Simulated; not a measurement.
**InMo₃Se₃ — ⁹⁷Mo NMR of the central transition**

Cell: a computed structure from the Materials Project (it need not be an observed phase).

Space group P6_3/m (No. 176); a = 9.2076, c = 4.5135 Å, γ = 120.00°.

| site | Wyckoff | site symmetry | x | y | z |
| --- | --- | --- | --- | --- | --- |
| In | 2c | -6.. | 0.3333 | 0.6667 | 0.2500 |
| Mo | 6h | m.. | 0.1572 | 0.9827 | 0.2500 |
| Se | 6h | m.. | 0.9657 | 0.6514 | 0.2500 |

One atom of each set is listed.

All values are calculated (DFT, PBE, plane waves and PAW, scalar-relativistic, 420 eV cutoff, Γ-centred 4×4×7 k-points, Fermi–Dirac smearing 0.05 eV), not measured.

⁹⁷Mo has I = 5/2 and Q = 255.0 mb (Pyykkö 2018); at 18.8 T its Larmor frequency is ν₀ = 53.5 MHz (from the bare nuclear moment; shielding lowers the observed one by a per cent or two). Only the quadrupole interaction is simulated: positions count from each site's isotropic chemical shift, and shift anisotropy, dipolar and J coupling are left out.

(1) Simulate the second-order pattern (static powder, Gaussian broadening 40 kHz) of site Mo (4 Se at 2.65–2.73 Å, 2 Mo at 2.66 Å; also 4 Mo at 2.73 Å).

Answers

(1) The calculation gives C_Q = -41.2 MHz and η = 0.52, so ν_Q = 6.17 MHz and the centre of gravity lies at -3867 ppm (-207 kHz).

| offset (kHz) | height |
| --- | --- |
| -1042.1 | 0 |
| -972.0 | 13 |
| -901.9 | 38 |
| -831.7 | 40 |
| -761.6 | 43 |
| -691.5 | 46 |
| -621.4 | 49 |
| -551.2 | 53 |
| -481.1 | 59 |
| -411.0 | 67 |
| -340.9 | 87 |
| -270.8 | 90 |
| -200.6 | 73 |
| -130.5 | 68 |
| -60.4 | 66 |
| 9.7 | 65 |
| 79.9 | 57 |
| 150.0 | 68 |
| 220.1 | 100 |
| 290.2 | 53 |
| 360.3 | 41 |
| 430.5 | 36 |
| 500.6 | 12 |
| 570.7 | 0 |

Without spin–orbit coupling (the program notes it for Mo) the gradients can shift by some per cent, and by up to a factor of two, as the program warns.

Timing: the run behind this (14 atoms in its input) took 81 s of wall time on one thread of Arm Neoverse V1. The command was `dft run input.yaml --threads 1 --pin off --max-ram 2560MiB --backend cpu --events-out ev --progress --plain --runs-dir out`. The host was shared, and the program was a development build.
